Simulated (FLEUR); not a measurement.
# TbP (Fm-3m) in FLEUR: single point with PBE

Aim: the single point of TbP with PBE.

Everything below comes from runs of FLEUR MaX-R8.1 (later development tree). Logs are shortened: lines on timing, memory, paths and dates and some standing lists are left out, and cuts for length are marked.

### Step 1. The crystal as given

It takes space group Fm-3m (No. 225, cubic). Conventional cell: a = 5.688 Å, b = 5.688 Å, c = 5.688 Å, α = 90.00°, β = 90.00°, γ = 90.00°. Tb (site symmetry m-3m) is surrounded by 6 P at 2.84 Å. P (site symmetry m-3m) is surrounded by 6 Tb at 2.84 Å.

### Step 2. Single point, PBE, collinear spin, ferromagnetic start

Contents of inp.xml:

```xml
<?xml version="1.0" encoding="UTF-8" standalone="no"?>
<fleurInput fleurInputVersion="0.39">
   <comment>
      TbP                                                                                                 
   </comment>
   <calculationSetup>
      <cutoffs Kmax="4.01" Gmax="12.4" GmaxXC="12.4" numbands="0"/>
      <scfLoop itmax="60" minDistance="0.00001" maxIterBroyd="15" imix="Anderson" alpha="0.05" precondParam="0.0" spinf="2.0" sdNocoIR="T"/>
      <coreElectrons ctail="T" frcor="F" kcrel="0" coretail_lmax="0"/>
      <xcFunctional name="pbe" relativisticCorrections="F"/>
      <magnetism jspins="2"/>
      <soc l_soc="F" theta="0.0" phi="0.0" spav="F"/>
      <expertModes spex="0" secvar="F"/>
      <geometryOptimization l_f="T" forcealpha="1.0" forcemix="BFGS" epsdisp="0.0005" epsforce="0.0002"/>
      <ldaU l_linMix="F" mixParam="0.05" spinf="1.0"/>
   </calculationSetup>
   <cell>
      <bzIntegration valenceElectrons="30.0" mode="hist" fermiSmearingEnergy="0.00183747">
         <kPointListSelection listName="default-1"/>
         <!-- k-points included here -->
         <xi:include xmlns:xi="http://www.w3.org/2001/XInclude" href="kpts.xml"> </xi:include>
      </bzIntegration>
      <!-- symmetry operations included here -->
      <xi:include xmlns:xi="http://www.w3.org/2001/XInclude" href="sym.xml"> </xi:include>
      <bulkLattice scale="1.0">
         <bravaisMatrix>
            <row-1>    0.0000000000000000     5.3743810983623996     5.3743810983623996</row-1>
            <row-2>    5.3743810983623996     0.0000000000000000     5.3743810983623996</row-2>
            <row-3>    5.3743810983623996     5.3743810983623996     0.0000000000000000</row-3>
         </bravaisMatrix>
      </bulkLattice>
   </cell>
   <atomSpecies>
      <species name="Terbium (T6.001" element="Tb" atomicNumber="65">
         <mtSphere radius="2.66" gridPoints="879" logIncrement="0.015"/>
         <atomicCutoffs lmax="11" lnonsphr="8"/>
         <electronConfig flipSpins="F">
            <coreConfig>(1s1/2) (2s1/2) (2p1/2) (2p3/2) (3s1/2) (3p1/2) (3p3/2) (4s1/2) (3d3/2) (3d5/2) (4p1/2) (4p3/2) (4d3/2) (4d5/2)</coreConfig>
            <valenceConfig>(5s1/2) (5p1/2) (5p3/2) (6s1/2) (4f5/2) (4f7/2)</valenceConfig>
            <stateOccupation state="(4f5/2)" spinUp="3.0" spinDown="0.8571428571429"/>
            <stateOccupation state="(4f7/2)" spinUp="4.0" spinDown="1.1428571428571"/>
         </electronConfig>
         <energyParameters s="6" p="5" d="5" f="4"/>
         <lo type="SCLO" l="0" n="5" eDeriv="0"/>
         <lo type="HELO" l="1" n="6" eDeriv="0"/>
         <lo type="HELO" l="1" n="6" eDeriv="1"/>
         <lo type="SCLO" l="2" n="5" eDeriv="2"/>
         <lo type="SCLO" l="3" n="4" eDeriv="2"/>
      </species>
      <species name="Phosphorous (P)" element="P" atomicNumber="15">
         <mtSphere radius="2.07" gridPoints="705" logIncrement="0.016"/>
         <atomicCutoffs lmax="9" lnonsphr="7"/>
         <electronConfig flipSpins="F">
            <coreConfig>(1s1/2) (2s1/2)</coreConfig>
            <valenceConfig>(2p1/2) (2p3/2) (3s1/2) (3p1/2) (3p3/2)</valenceConfig>
            <stateOccupation state="(3p1/2)" spinUp="0.500000" spinDown="0.500000"/>
            <stateOccupation state="(3p3/2)" spinUp="1.000000" spinDown="1.000000"/>
         </electronConfig>
         <energyParameters s="3" p="3" d="3" f="4"/>
         <lo type="SCLO" l="1" n="2" eDeriv="0"/>
         <lo type="SCLO" l="0" n="3" eDeriv="2"/>
         <lo type="SCLO" l="2" n="3" eDeriv="2"/>
         <lo type="SCLO" l="3" n="4" eDeriv="2"/>
      </species>
   </atomSpecies>
   <atomGroups>
      <atomGroup species="Terbium (T6.001">
         <relPos label="                   1">.0000000000 .0000000000 .0000000000</relPos>
         <force calculate="T" relaxXYZ="TTT"/>
      </atomGroup>
      <atomGroup species="Phosphorous (P)">
         <relPos label="                   2">1.000/2.000 1.000/2.000 1.000/2.000</relPos>
         <force calculate="T" relaxXYZ="TTT"/>
      </atomGroup>
   </atomGroups>
   <output dos="F" band="F" slice="F">
      <checks vchk="F" cdinf="F"/>
      <bandDOS minEnergy="-.5*Htr" maxEnergy="0.5*Htr" sigma="0.015" storeEVData="T"/>
      <vacuumDOS vacdos="F" integ="F" star="F" nstars="0" locx1="0.0" locy1="0.0" locx2="0.0" locy2="0.0" nstm="0" tworkf="0.0"/>
      <unfoldingBand unfoldBand="F" supercellX="1" supercellY="1" supercellZ="1"/>
      <plotting iplot="0" polar="F">
         <plot TwoD="T" vec1="  1.0  0.0  0.0" vec2="  0.0  1.0  0.0" vec3="  0.0  0.0  1.0" zero="  0.0  0.0  0.0" file="plot"/>
      </plotting>
      <chargeDensitySlicing numkpt="0" minEigenval="0.0" maxEigenval="0.0" nnne="0" pallst="F"/>
      <specialOutput eonly="F"/>
      <moessbauerParams electricFieldGradient="T" isomerShift="T" coreHyperfine="T" valenceHyperfine="T"/>
      <magneticCircularDichroism mcd="F" energyLo="-10.0" energyUp="0.0"/>
   </output>
  <!-- We include the file relax.xml here to enable relaxations (see documentation) -->
  <xi:include xmlns:xi="http://www.w3.org/2001/XInclude" href="relax.xml"> <xi:fallback/> </xi:include>
</fleurInput>
```

Contents of crystal.txt:

```
TbP
&input cartesian=F /
0.0000000000  2.8440000000  2.8440000000
2.8440000000  0.0000000000  2.8440000000
2.8440000000  2.8440000000  0.0000000000
1.8897261246
1.0 1.0 1.0

2
65 0.0000000000  0.0000000000  0.0000000000 : 6.001
15 0.5000000000  0.5000000000  0.5000000000

&kpt div1=8 div2=8 div3=8 gamma=T /
```

Potentials or basis: all-electron, FLAPW.

The run is started by

```bash
> inpgen -f crystal.txt -profile fastHighL
> # inp.xml edited to the form shown
> fleur_MPI
```

The program printed:

```text
Welcome to FLEUR        (www.flapw.de)
      MaX-Release 8.1          (www.max-centre.eu)

 ========== k-point set info ==========
 Selected k-point list: default-1
 k-point list type: mesh
 8 x 8 x 8
 Number of k points: 29

 ------------Calculation Setup---------------------------
 Number of MPI-tasks      :            1
 Number of PE/node        :            1
 Number of OMP-threads    :            1
 Most efficient MPI parallelization for:
           1          29
 Additional eigenvalue parallelization possible
 Number of basis functions:          416
 Approximate size of matrices (H+S) per k-point:         0.003 GB
 --------------------------------------------------------
 Iteration:     1   Distance:      56.81894607 me/bohr^3
 Iteration:     2   Distance:      44.55340440 me/bohr^3
 Iteration:     3   Distance:      33.78979045 me/bohr^3
 Iteration:     4   Distance:      24.68126756 me/bohr^3
 Iteration:     5   Distance:      19.36222951 me/bohr^3
 Iteration:     6   Distance:      12.15059490 me/bohr^3
 Iteration:     7   Distance:      11.15862922 me/bohr^3
 Iteration:     8   Distance:       7.24219584 me/bohr^3
 Iteration:     9   Distance:       8.28226274 me/bohr^3
 Iteration:    10   Distance:       9.23310783 me/bohr^3
[... 21 lines left out ...]
 Iteration:    32   Distance:       0.00663549 me/bohr^3
 Iteration:    33   Distance:       0.00159181 me/bohr^3
 Iteration:    34   Distance:       0.00203878 me/bohr^3
 Iteration:    35   Distance:       0.00052300 me/bohr^3
 Iteration:    36   Distance:       0.00021790 me/bohr^3
 Iteration:    37   Distance:       0.00018496 me/bohr^3
 Iteration:    38   Distance:       0.00007008 me/bohr^3
 Iteration:    39   Distance:       0.00004759 me/bohr^3
 Iteration:    40   Distance:       0.00005332 me/bohr^3
 Iteration:    41   Distance:       0.00000418 me/bohr^3

 ********************************************************************
 Run finished successfully
 Stop message:
   Structural relaxation: Done
 ********************************************************************
```

Wall time 4.8 min (1 thread of Arm Neoverse V1, shared host); peak memory 0.09 GiB.

Results:

```yaml
Free_energy: -328205.4180 eV
Band_gap_on_the_k_mesh: none (metal or under the smearing width)
Net_moment: 6.02 μB per cell
Site_moments: Tb +5.96; P +0.00 μB
Valence_electrons_inside_the_program's_atomic_spheres: Tb 16.80; P 9.01 (radii Tb 2.66, P 2.07 bohr)
```

Core levels (eV from the Fermi level):
| atom | levels |
| --- | --- |
| 1 Tb | 1s1/2 -51805.6, 2s1/2 -8583.2, 2p1/2 -8155.8, 2p3/2 -7409.2, 3s1/2 -1905.5, 3p1/2 -1719.7, 3p3/2 -1565.7, 4s1/2 -379.9, 3d3/2 -1245.8, 3d5/2 -1212.3, 4p1/2 -307.2, 4p3/2 -272.7, 4d3/2 -152.9, 4d5/2 -146.7 |
| 2 P | 1s1/2 -2077.0, 2s1/2 -167.1 |

Caveat: the magnetic or orbital state may not be the lowest; spin-orbit coupling is left out, which moves the levels of the heavy elements; without U or exact exchange the f levels are misplaced, which can close gaps and shift moments and volumes.
